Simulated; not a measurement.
The system is Ba2NF.

```xyz
4
Lattice="4.1082 0.0000 0.0000 0.0000 4.1082 0.0000 0.0000 0.0000 5.5988" Properties=species:S:1:pos:R:3 pbc="T T T"
Ba    2.0541    2.0541    2.7994
Ba    0.0000    0.0000    0.0000
F     2.0541    2.0541    0.0000
N     0.0000    0.0000    2.7994
```

The cell comes from a database or a generator and needn't be the stable form of this composition.

Base run:

* Program: an electronic-structure code
* Functional: HSE06 form with a typed share of exact exchange
* Potentials or basis: built-in PAW
* Cutoff: 420 eV (not typed: the program's choice for these potentials)
* k mesh: 4 × 4 × 3
* Occupations: fermi-dirac, width 0.05 eV
* Spin: no spin polarisation

Its results: band gap on the k mesh 0.49 eV, indirect (least direct gap 0.51 eV); pressure -2.0 GPa.

Problem. After a change of settings the same cell gave: band gap on the k mesh 1.19 eV, direct; pressure -2.9 GPa. Which change was it?
A. share of exact exchange from 0.3 to 0.25
B. share of exact exchange from 0.3 to 0.4
C. share of exact exchange from 0.3 to 0.5

Solution. C.

Caveats: odd divisions of the mesh miss points on the zone boundary, where band edges often lie, so the gap on the mesh can be too wide; spin-orbit coupling is left out, which moves the levels of the heavy elements; the PAW data sets come from PBE, with cores solved anew for the run's functional, which leaves a small shift of forces and pressure; the thresholds are loose for stress.

Timing: 4 timed runs behind this (inputs of 4 atoms) took 54 to 64 s of wall time each, on 2 threads of Intel Xeon at 2.7 GHz. Launch command: `dft run input.yaml --threads 2 --pin off --max-ram 5632MiB --backend cpu --events-out ev --progress --plain --runs-dir out`. The hosts were shared with other jobs. The program was a development build.
